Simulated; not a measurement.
Input, command and steps of a relaxation.

```yaml
crystal:
  lattice:
    - [5.6709571532, 0.0, -3.4026574365]
    - [-2.8677434801, -4.9298468452, -3.3594911937]
    - [-2.8677434801, 4.9298468452, -3.3594911937]
  atoms:
    - { symbol: C, position: [0.4166287368, 0.0416286019, 0.5416286019] }
    - { symbol: C, position: [0.6666287368, 0.7916286019, 0.5416286019] }
    - { symbol: C, position: [0.9166287368, 0.5416286019, 0.5416286019] }
    - { symbol: C, position: [0.4166287368, 0.2916286019, 0.2916286019] }
    - { symbol: C, position: [0.1666287368, 0.2916286019, 0.5416286019] }
    - { symbol: C, position: [0.6666287368, 0.0416286019, 0.2916286019] }
    - { symbol: C, position: [0.9166287368, 0.7916286019, 0.2916286019] }
    - { symbol: C, position: [0.4166287368, 0.5416286019, 0.0416286019] }
    - { symbol: C, position: [0.1666287368, 0.5416286019, 0.2916286019] }
    - { symbol: C, position: [0.6666287368, 0.2916286019, 0.0416286019] }
    - { symbol: C, position: [0.9166287368, 0.0416286019, 0.0416286019] }
    - { symbol: C, position: [0.4166287368, 0.7916286019, 0.7916286019] }
    - { symbol: C, position: [0.1666287368, 0.7916286019, 0.0416286019] }
    - { symbol: C, position: [0.6666287368, 0.5416286019, 0.7916286019] }
    - { symbol: C, position: [0.9166287368, 0.2916286019, 0.7916286019] }
    - { symbol: C, position: [0.1666287368, 0.0416286019, 0.7916286019] }
    - { symbol: C, position: [0.5833712632, 0.9583713981, 0.4583713981] }
    - { symbol: C, position: [0.8333712632, 0.7083713981, 0.4583713981] }
    - { symbol: C, position: [0.0833712632, 0.4583713981, 0.4583713981] }
    - { symbol: C, position: [0.5833712632, 0.2083713981, 0.2083713981] }
    - { symbol: C, position: [0.3333712632, 0.2083713981, 0.4583713981] }
    - { symbol: C, position: [0.8333712632, 0.9583713981, 0.2083713981] }
    - { symbol: C, position: [0.0833712632, 0.7083713981, 0.2083713981] }
    - { symbol: C, position: [0.5833712632, 0.4583713981, 0.9583713981] }
    - { symbol: C, position: [0.3333712632, 0.4583713981, 0.2083713981] }
    - { symbol: C, position: [0.8333712632, 0.2083713981, 0.9583713981] }
    - { symbol: C, position: [0.0833712632, 0.9583713981, 0.9583713981] }
    - { symbol: C, position: [0.5833712632, 0.7083713981, 0.7083713981] }
    - { symbol: C, position: [0.3333712632, 0.7083713981, 0.9583713981] }
    - { symbol: C, position: [0.8333712632, 0.4583713981, 0.7083713981] }
    - { symbol: C, position: [0.0833712632, 0.2083713981, 0.7083713981] }
    - { symbol: C, position: [0.3333712632, 0.9583713981, 0.7083713981] }
    - { symbol: Li, position: [0.9029066943, 0.7446638636, 0.7983729954], spin: 1.0 }
basis:
  ecutwfc: 420
  xc_grid: 2
kpoints:
  mp_grid: { grid: [2, 2, 2], shift: [0.5, 0.5, 0.5] }
hamiltonian:
  xc: pbe
  dispersion: d3bj
scf:
  occupations: { method: gaussian, width: 0.02 }
output:
  forces: true
  stress: false
  eigenvalues: true
  populations: true
  write_density: true
  write_potential: true
  elf: true
  volumetric_format: npy
magnetization:
  spin_polarized: true
relax:
  adjacent_minimum: "off"
  f_tol: 0.02
  max_steps: 60
```

```bash
dft run input.yaml --threads 4 --pin off --max-ram 10240MiB --backend cpu --events-out ev --progress --plain --runs-dir out
```

Computed with DFT PBE+D3(BJ), scalar-relativistic, plane waves, PAW.

The cell holds a point defect: Li interstitial, neutral.

Of 10 frames 6 are shown, positions in Å and forces in eV/Å; the SCF threshold varies from step to step.

```xyz
33
Lattice="5.6710 0.0000 -3.4027 -2.8677 -4.9298 -3.3595 -2.8677 4.9298 -3.3595" Properties=species:S:1:pos:R:3:forces:R:3 pbc="T T T" step=1 free_energy_over_end_meV_per_atom=11.60
C     0.6901    2.4649   -3.3771   -0.1651    0.0883   -0.0046
C    -0.0430   -1.2325   -6.7474   -0.2673   -0.5187    0.1127
C     2.0917    0.0000   -6.7582    0.6015   -0.0323    0.3129
C     0.6901    0.0000   -3.3771   -0.0111   -0.1366   -0.0144
C    -1.4446    1.2325   -3.3663    0.2089    0.0215   -0.0035
C     2.8247    1.2325   -3.3879    0.2763   -0.0511   -0.0035
C     2.0917   -2.4649   -6.7582   -0.0708    0.1639   -0.0851
C     0.6901   -2.4649   -3.3771    0.0028   -0.0616   -0.0040
C    -1.4446   -1.2325   -3.3663   -0.0962   -0.1340    0.0022
C     2.8247   -1.2325   -3.3879   -0.0802    0.1444   -0.0028
C     4.9594    0.0000   -3.3987   -0.1534   -0.1942   -0.0613
C    -2.1777    0.0000   -6.7366    0.1162    0.0120   -0.0716
C    -1.4446   -3.6974   -3.3663    0.2282    0.2215   -0.1775
C    -0.0430    1.2325   -6.7474   -0.4175    0.6371    0.7147
C     2.0917    2.4649   -6.7582    0.0407    0.0257   -0.0207
C    -1.4446    3.6974   -3.3663   -0.0145   -0.1656   -0.0440
C    -0.7546   -2.4649   -6.7445    0.0971    0.2218   -0.0403
C     1.3801   -1.2325   -6.7553    0.2492   -0.4009    0.1605
C    -2.1562    0.0000   -3.3635   -0.0889    0.0068   -0.0382
C     2.1132    0.0000   -3.3851   -0.0665   -0.1344    0.0128
C    -0.0215    1.2325   -3.3743   -0.1223    0.0045    0.0131
C     1.3801   -3.6974   -6.7553   -0.3923    0.1163   -0.0176
C    -2.1562   -2.4649   -3.3635    0.0412    0.2732   -0.0265
C    -0.7546    2.4649   -6.7445   -0.0390    0.0205   -0.0098
C    -0.0215   -1.2325   -3.3743    0.1383    0.2046    0.0130
C     1.3801    3.6974   -6.7553    0.0426    0.0313    0.0132
C    -5.0239    0.0000   -6.7230   -0.0699   -0.2903   -1.3348
C    -0.7546    0.0000   -6.7445   -0.5504    0.0425    0.2879
C    -2.8893    1.2325   -6.7338    0.0724    0.0729   -0.0064
C     1.3801    1.2325   -6.7553    0.4502    0.7468    0.8900
C    -2.1562    2.4649   -3.3635   -0.0355    0.0074    0.0076
C    -2.8893   -1.2325   -6.7338    0.1930   -0.1872   -0.0066
Li    0.6953    0.2648   -8.2561   -0.1178   -0.7565   -0.5677
33
Lattice="5.6710 0.0000 -3.4027 -2.8677 -4.9298 -3.3595 -2.8677 4.9298 -3.3595" Properties=species:S:1:pos:R:3:forces:R:3 pbc="T T T" step=3 free_energy_over_end_meV_per_atom=0.53
C     0.6882    2.4670   -3.3786   -0.0209   -0.0181    0.0155
C    -0.0473   -1.2387   -6.6544   -0.0002   -0.0096    0.0095
C     2.1022    0.0027   -6.6426    0.0408   -0.0071    0.0014
C     0.6904    0.0013   -3.3761    0.0131   -0.0173    0.0036
C    -1.4394    1.2354   -3.3550    0.0003    0.0402    0.0114
C     2.8268    1.2339   -3.3943   -0.0015   -0.0179    0.0165
C     2.0916   -2.4614   -6.7755   -0.0184    0.0470   -0.0238
C     0.6898   -2.4608   -3.3703   -0.0194   -0.0119   -0.0063
C    -1.4437   -1.2304   -3.3697    0.0022   -0.0220    0.0060
C     2.8229   -1.2260   -3.3713    0.0392   -0.0020   -0.0012
C     4.9549   -0.0001   -3.5091    0.0176   -0.0040   -0.0031
C    -2.1780    0.0026   -6.7393    0.0951    0.0068   -0.0051
C    -1.4419   -3.6920   -3.4871    0.0022   -0.0230    0.0041
C    -0.0463    1.2424   -6.6140   -0.0181    0.0545    0.0170
C     2.0941    2.4705   -6.7360   -0.0766   -0.1211    0.0309
C    -1.4434    3.6946   -3.4741    0.0034   -0.0056   -0.0008
C    -0.7545   -2.4623   -6.7127    0.0341    0.0432   -0.0260
C     1.3853   -1.2363   -6.6687    0.0163    0.0075    0.0319
C    -2.1524    0.0028   -3.3173   -0.0818   -0.0178   -0.0018
C     2.1117    0.0017   -3.3873   -0.0165    0.0227   -0.0127
C    -0.0219    1.2348   -3.3765    0.0046    0.0190   -0.0113
C     1.3735   -3.6931   -6.8088    0.0115   -0.0210    0.0047
C    -2.1548   -2.4573   -3.4171    0.0150   -0.0126   -0.0052
C    -0.7566    2.4719   -6.6860    0.0300   -0.0643    0.0198
C    -0.0189   -1.2262   -3.3802    0.0027    0.0087   -0.0075
C     1.3789    3.7010   -6.7811   -0.0146    0.0258   -0.0022
C    -5.0253   -0.0013   -6.9077    0.0031    0.0989   -0.0278
C    -0.7629    0.0035   -6.6392   -0.0474    0.0337    0.0083
C    -2.8877    1.2376   -6.7765   -0.0372    0.0153   -0.0068
C     1.3855    1.2433   -6.6202    0.0492    0.1428    0.0126
C    -2.1547    2.4659   -3.3920    0.0338    0.0018   -0.0006
C    -2.8857   -1.2339   -6.7793   -0.0324   -0.0018    0.0083
Li    0.6824    0.1718   -8.3044   -0.0289   -0.1911   -0.0595
33
Lattice="5.6710 0.0000 -3.4027 -2.8677 -4.9298 -3.3595 -2.8677 4.9298 -3.3595" Properties=species:S:1:pos:R:3:forces:R:3 pbc="T T T" step=5 free_energy_over_end_meV_per_atom=0.02
C     0.6886    2.4708   -3.3722    0.0156    0.0160    0.0027
C    -0.0467   -1.2337   -6.6344   -0.0006   -0.0259    0.0089
C     2.1032    0.0071   -6.6448   -0.0292   -0.0027    0.0083
C     0.6910    0.0070   -3.3754   -0.0310   -0.0350   -0.0034
C    -1.4416    1.2411   -3.3608    0.0209    0.0034   -0.0003
C     2.8258    1.2374   -3.3849    0.0127   -0.0051    0.0046
C     2.0923   -2.4570   -6.7615    0.0338   -0.0072   -0.0001
C     0.6888   -2.4562   -3.3716    0.0199   -0.0403   -0.0032
C    -1.4419   -1.2265   -3.3632   -0.0101   -0.0037   -0.0026
C     2.8256   -1.2229   -3.3819    0.0138    0.0207    0.0005
C     4.9556    0.0071   -3.5132   -0.0118   -0.0101   -0.0108
C    -2.1762    0.0075   -6.7357   -0.0448    0.0079    0.0013
C    -1.4421   -3.6870   -3.4811   -0.0273   -0.0323   -0.0179
C    -0.0465    1.2481   -6.6304   -0.0030   -0.0209    0.0083
C     2.0922    2.4719   -6.7551    0.0163   -0.0116   -0.0080
C    -1.4421    3.7008   -3.4795   -0.0138    0.0121   -0.0143
C    -0.7531   -2.4580   -6.6995   -0.0175    0.0117   -0.0039
C     1.3872   -1.2325   -6.6490   -0.0125    0.0145    0.0095
C    -2.1531    0.0076   -3.3184    0.0282   -0.0047   -0.0035
C     2.1126    0.0080   -3.3883    0.0194   -0.0082   -0.0038
C    -0.0190    1.2391   -3.3768   -0.0190   -0.0073   -0.0063
C     1.3775   -3.6894   -6.7998   -0.0179   -0.0028    0.0071
C    -2.1531   -2.4536   -3.4080   -0.0184    0.0201    0.0099
C    -0.7537    2.4741   -6.6968   -0.0355    0.0139   -0.0014
C    -0.0187   -1.2228   -3.3779    0.0129    0.0556    0.0010
C     1.3781    3.7054   -6.7954   -0.0109    0.0134    0.0019
C    -5.0234    0.0082   -6.9139    0.0339    0.0115    0.0349
C    -0.7624    0.0081   -6.6337    0.0348    0.0193    0.0058
C    -2.8864    1.2432   -6.7751    0.0359    0.0134    0.0032
C     1.3872    1.2492   -6.6433    0.0011    0.0034    0.0058
C    -2.1528    2.4698   -3.4039   -0.0178    0.0026    0.0081
C    -2.8862   -1.2278   -6.7755    0.0133   -0.0099    0.0063
Li    0.6562    0.0209   -8.3013    0.0086   -0.0119   -0.0482
33
Lattice="5.6710 0.0000 -3.4027 -2.8677 -4.9298 -3.3595 -2.8677 4.9298 -3.3595" Properties=species:S:1:pos:R:3:forces:R:3 pbc="T T T" step=6 free_energy_over_end_meV_per_atom=0.01
C     0.6887    2.4713   -3.3719   -0.0104   -0.0013   -0.0011
C    -0.0469   -1.2340   -6.6308   -0.0180   -0.0215   -0.0009
C     2.1026    0.0073   -6.6433   -0.0175   -0.0154   -0.0007
C     0.6904    0.0069   -3.3775   -0.0179   -0.0189    0.0006
C    -1.4415    1.2416   -3.3623    0.0000   -0.0069    0.0027
C     2.8257    1.2375   -3.3829   -0.0032   -0.0126   -0.0008
C     2.0927   -2.4570   -6.7572    0.0074   -0.0027   -0.0017
C     0.6892   -2.4561   -3.3731    0.0004   -0.0161   -0.0008
C    -1.4420   -1.2259   -3.3631   -0.0120   -0.0058    0.0021
C     2.8257   -1.2221   -3.3833   -0.0083    0.0001    0.0001
C     4.9553    0.0074   -3.5133   -0.0123   -0.0140    0.0048
C    -2.1768    0.0081   -6.7346   -0.0048   -0.0004   -0.0024
C    -1.4425   -3.6869   -3.4816   -0.0203   -0.0125    0.0046
C    -0.0466    1.2481   -6.6314   -0.0174   -0.0097    0.0001
C     2.0921    2.4719   -6.7575   -0.0071   -0.0174    0.0031
C    -1.4422    3.7015   -3.4810   -0.0134   -0.0240    0.0071
C    -0.7536   -2.4577   -6.6973    0.0091    0.0211    0.0021
C     1.3869   -1.2323   -6.6446    0.0154    0.0191    0.0019
C    -2.1528    0.0080   -3.3184    0.0063   -0.0014   -0.0021
C     2.1127    0.0082   -3.3894    0.0224    0.0092    0.0013
C    -0.0193    1.2393   -3.3787    0.0053    0.0148    0.0010
C     1.3774   -3.6894   -6.7967   -0.0027    0.0065   -0.0017
C    -2.1534   -2.4530   -3.4057    0.0020    0.0020   -0.0033
C    -0.7541    2.4745   -6.6986   -0.0017    0.0010    0.0007
C    -0.0187   -1.2218   -3.3793    0.0113    0.0198   -0.0017
C     1.3778    3.7060   -6.7967    0.0162    0.0053   -0.0028
C    -5.0229    0.0090   -6.9127    0.0144    0.0277   -0.0225
C    -0.7619    0.0085   -6.6324    0.0081    0.0147   -0.0009
C    -2.8858    1.2438   -6.7755    0.0115    0.0109   -0.0003
C     1.3870    1.2494   -6.6447    0.0190    0.0184    0.0015
C    -2.1531    2.4702   -3.4050   -0.0025    0.0210   -0.0056
C    -2.8863   -1.2273   -6.7748    0.0143   -0.0102   -0.0015
Li    0.6588    0.0099   -8.3070    0.0061   -0.0008    0.0169
33
Lattice="5.6710 0.0000 -3.4027 -2.8677 -4.9298 -3.3595 -2.8677 4.9298 -3.3595" Properties=species:S:1:pos:R:3:forces:R:3 pbc="T T T" step=8 free_energy_over_end_meV_per_atom=0.00
C     0.6883    2.4713   -3.3720    0.0025   -0.0069    0.0000
C    -0.0473   -1.2345   -6.6305   -0.0087   -0.0168    0.0002
C     2.1021    0.0070   -6.6424   -0.0109   -0.0132    0.0003
C     0.6900    0.0064   -3.3774   -0.0029   -0.0059    0.0003
C    -1.4416    1.2417   -3.3618   -0.0023   -0.0152    0.0007
C     2.8257    1.2372   -3.3828   -0.0036   -0.0023    0.0000
C     2.0929   -2.4571   -6.7573   -0.0068   -0.0063   -0.0002
C     0.6893   -2.4565   -3.3737   -0.0089   -0.0022   -0.0007
C    -1.4425   -1.2258   -3.3631    0.0041   -0.0050   -0.0007
C     2.8257   -1.2221   -3.3831   -0.0053   -0.0057    0.0005
C     4.9551    0.0071   -3.5136   -0.0135   -0.0100    0.0001
C    -2.1768    0.0081   -6.7355   -0.0117   -0.0051   -0.0008
C    -1.4430   -3.6871   -3.4822   -0.0011   -0.0160   -0.0003
C    -0.0468    1.2477   -6.6311   -0.0083   -0.0095   -0.0002
C     2.0919    2.4715   -6.7571   -0.0101   -0.0137    0.0014
C    -1.4428    3.7009   -3.4814    0.0010   -0.0103    0.0006
C    -0.7535   -2.4574   -6.6971    0.0075    0.0078    0.0010
C     1.3869   -1.2319   -6.6439    0.0109    0.0120   -0.0002
C    -2.1529    0.0078   -3.3180    0.0113    0.0095   -0.0004
C     2.1132    0.0083   -3.3891    0.0016    0.0062    0.0005
C    -0.0197    1.2397   -3.3785    0.0035    0.0006    0.0004
C     1.3774   -3.6893   -6.7970   -0.0015    0.0085    0.0001
C    -2.1537   -2.4529   -3.4062    0.0076    0.0034   -0.0001
C    -0.7544    2.4746   -6.6987    0.0060    0.0075    0.0000
C    -0.0185   -1.2211   -3.3796    0.0003    0.0039    0.0001
C     1.3781    3.7059   -6.7967    0.0036    0.0110   -0.0002
C    -5.0229    0.0095   -6.9141    0.0166    0.0198    0.0032
C    -0.7618    0.0087   -6.6327    0.0035    0.0138   -0.0006
C    -2.8855    1.2440   -6.7763   -0.0039    0.0008   -0.0006
C     1.3872    1.2498   -6.6436    0.0084    0.0124    0.0000
C    -2.1534    2.4706   -3.4051    0.0073    0.0129   -0.0003
C    -2.8862   -1.2277   -6.7755    0.0001    0.0137   -0.0006
Li    0.6624    0.0104   -8.3054    0.0038    0.0004   -0.0033
33
Lattice="5.6710 0.0000 -3.4027 -2.8677 -4.9298 -3.3595 -2.8677 4.9298 -3.3595" Properties=species:S:1:pos:R:3:forces:R:3 pbc="T T T" step=10 free_energy_over_end_meV_per_atom=0.00
C     0.6884    2.4712   -3.3721   -0.0012   -0.0029    0.0002
C    -0.0475   -1.2346   -6.6308    0.0036   -0.0026   -0.0004
C     2.1019    0.0068   -6.6420   -0.0024   -0.0011    0.0006
C     0.6899    0.0062   -3.3772   -0.0051   -0.0023    0.0002
C    -1.4417    1.2414   -3.3614    0.0081   -0.0036   -0.0002
C     2.8255    1.2372   -3.3825   -0.0010    0.0019    0.0002
C     2.0929   -2.4572   -6.7572   -0.0070   -0.0045    0.0000
C     0.6890   -2.4568   -3.3742    0.0027    0.0005    0.0002
C    -1.4426   -1.2260   -3.3633    0.0029    0.0040    0.0001
C     2.8255   -1.2221   -3.3828   -0.0023   -0.0034    0.0000
C     4.9548    0.0069   -3.5132   -0.0006    0.0036   -0.0006
C    -2.1771    0.0081   -6.7362   -0.0033   -0.0033   -0.0001
C    -1.4433   -3.6875   -3.4825    0.0041    0.0003   -0.0003
C    -0.0471    1.2475   -6.6314    0.0036    0.0019   -0.0002
C     2.0917    2.4713   -6.7566   -0.0055    0.0028    0.0000
C    -1.4429    3.7005   -3.4813    0.0063    0.0035   -0.0003
C    -0.7535   -2.4571   -6.6970    0.0029   -0.0004   -0.0002
C     1.3871   -1.2316   -6.6439   -0.0049   -0.0044   -0.0002
C    -2.1529    0.0079   -3.3178    0.0104   -0.0023   -0.0004
C     2.1133    0.0085   -3.3888    0.0015   -0.0022   -0.0001
C    -0.0196    1.2398   -3.3782   -0.0066   -0.0006   -0.0002
C     1.3771   -3.6892   -6.7968    0.0041    0.0045    0.0003
C    -2.1537   -2.4529   -3.4063    0.0028    0.0009    0.0001
C    -0.7545    2.4747   -6.6989   -0.0003    0.0046   -0.0003
C    -0.0185   -1.2210   -3.3798   -0.0027    0.0037    0.0002
C     1.3781    3.7061   -6.7962   -0.0023   -0.0044    0.0004
C    -5.0229    0.0098   -6.9140    0.0021   -0.0018   -0.0002
C    -0.7618    0.0090   -6.6335   -0.0008   -0.0012   -0.0001
C    -2.8857    1.2440   -6.7770   -0.0026   -0.0002    0.0000
C     1.3872    1.2499   -6.6432   -0.0048    0.0033   -0.0003
C    -2.1535    2.4708   -3.4045    0.0034    0.0004    0.0002
C    -2.8862   -1.2277   -6.7758   -0.0055    0.0058    0.0001
Li    0.6653    0.0112   -8.3058    0.0004   -0.0003    0.0014
```

The run took 2.4 min on 4 threads of Arm Neoverse V1, on a shared host, peak memory 0.87 GiB.